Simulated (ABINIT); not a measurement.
A run of ABINIT 10.8.3 (patched build):

run.abi

```
# Datasets: ground state, then fixed potential
ndtset 2

# Pseudopotentials
pp_dirpath "./"
pseudos "In.GGA_PBE-JTH.xml, Se.GGA_PBE-JTH.xml"

# Structure
acell 3*1.0
rprim
     7.5124337915     0.0000000000     0.0000000000
     3.7531826637     6.5082758595     0.0000000000
     0.0310671638     0.0535430616    18.6404065798
ntypat 2
znucl 49 34
natom 5
typat 1 1 2 2 2
xred
     0.6668480600     0.6658312300     0.1896293000
     0.3331519400     0.3341687700     0.8103707000
     0.6665612000     0.6688156900     0.6763452800
     0.3334388000     0.3311843100     0.3236547200
     0.0000000000     0.0000000000     0.0000000000
chkprim 0
chksymtnons 0
tolsym 1.0e-6

# Plane-wave basis
ecut 598.650497 eV
pawecutdg 44.0
pawxcdev 0

# Exchange and correlation
ixc -116133

# Bands and occupations
occopt 3
tsmear 0.00183747

# SCF cycle
nstep 100

# Output
iomode 3
prtwf 0
prteig 0
prtebands 0
enunit 1
prtden1 1
prtvha1 1
prtvclmb1 1
prtpot1 1

# Dataset 1
kptopt1 1
ngkpt1 6 6 2
nshiftk1 1
shiftk1 0.0 0.0 0.0
nband1 27
tolvrs1 1.0e-9

# Dataset 2: bands along X-G-Y
iscf2 -2
getden2 1
nband2 33
nbdbuf2 4
tolwfr2 1.0e-11
kptopt2 -2
ndivsm2 8
prteig2 1
kptbounds2
     0.0000000000     0.0000000000     0.5000000000
     0.0000000000     0.0000000000     0.0000000000
     0.5000000000     0.0000000000     0.0000000000
```

Potentials or basis: JTH PAW PBE v2.0.

Run with:

```console
$ abinit run.abi > log 2>&1
```

Hardware: 1 thread of Intel(R) Xeon(R) Platinum 8488C (Sapphire Rapids), with other jobs on the host.

Q: How long does it take, and how much memory?

A: Run time: 4.9 min on 1 thread of Intel(R) Xeon(R) Platinum 8488C (Sapphire Rapids), on a shared host, peak memory 0.3 GiB. Counts: scf iterations 14, mpi ranks 1, k points 40, bands 27, plane waves 4521.
